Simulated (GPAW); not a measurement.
## Ti3AlN in GPAW: convergence with convergence criteria

Ti3AlN:

```xyz
5
Lattice="4.1170 0.0000 0.0000 0.0000 4.1170 0.0000 0.0000 0.0000 4.1170" Properties=species:S:1:pos:R:3 pbc="T T T"
Ti    0.0000    2.0585    2.0585
Ti    2.0585    2.0585    0.0000
Ti    2.0585    0.0000    2.0585
Al    0.0000    0.0000    0.0000
N     2.0585    2.0585    2.0585
```

The cell comes from a database or a generator and needn't be the stable form of this composition.

* Program: GPAW 26.7.0
* Task: convergence study
* Functional: PBE
* Potentials or basis: GPAW PAW data sets (gpaw-data 1.2.1)
* Cutoff: 800 eV
* Basis: pw
* k mesh: 5 × 5 × 5
* Occupations: fermi-dirac, width 0.05 eV
* Spin: no spin polarisation

These are the settings of the first run; the series varies convergence criteria, with any setting tied to it.

Hardware: 1 thread of Arm Neoverse V1 (shared host).

| convergence criteria | energy less the tightest run, at zero smearing (meV/atom) | SCF cycles | CPU time (s) | peak memory (GiB) |
| --- | --- | --- | --- | --- |
| density=0.001 energy=0.01 eigenstates=0.0001 | 0.00 | 8 | 26 | 0.21 |
| default | 0.00 | 10 | 33 | 0.21 |
| density=1e-05 energy=1e-05 | 0.00 | 11 | 34 | 0.22 |
| density=1e-05 forces=0.0001 | 0.00 | 12 | 35 | 0.21 |
| density=1e-06 energy=1e-06 eigenstates=1e-10 | 0.00 | 12 | 38 | 0.21 |

Against the tightest run, the energy stays within 1 meV/atom from density=0.001 energy=0.01 eigenstates=0.0001 on. The tightest run that finished is the yardstick and may itself not be fully converged.
